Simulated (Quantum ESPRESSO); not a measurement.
The system is LaSb.

```xyz
2
Lattice="0.0000 3.2450 3.2450 3.2450 0.0000 3.2450 3.2450 3.2450 0.0000" Properties=species:S:1:pos:R:3 pbc="T T T"
La    0.0000    0.0000    0.0000
Sb    3.2450    3.2450    3.2450
```

Base run:

```yaml
Program: Quantum ESPRESSO 7.5
Functional: PBEsol
Potentials_or_basis: GBRV 1.5 PBEsol
Cutoff: 612 eV
Density_cutoff: 4898 eV
k_mesh: 7 × 7 × 7
Occupations: fermi-dirac, width 0.05 eV
Spin: no spin polarisation
```

Its results: band gap on the k mesh none (metal or under the smearing width); pressure -1.0 GPa.

Question: The run is repeated on the same cell with these changes: functional from PBEsol to LDA; potentials or basis from GBRV 1.5 PBEsol to GBRV 1.5 LDA. What comes out?

Answer: Band gap on the k mesh none (metal or under the smearing width); pressure -2.4 GPa.

Caveats: some levels on the path didn't converge (some runs); spin-orbit coupling is left out, which moves the levels of the heavy elements (some runs).

Wall times with 2 atoms in the input: PBEsol single point, 21 s; LDA band structure, 38 s. They ran on 2 MPI ranks of Intel Xeon 6975P-C (Granite Rapids). This isn't a like-for-like benchmark. The hosts were shared, so the times are rough.
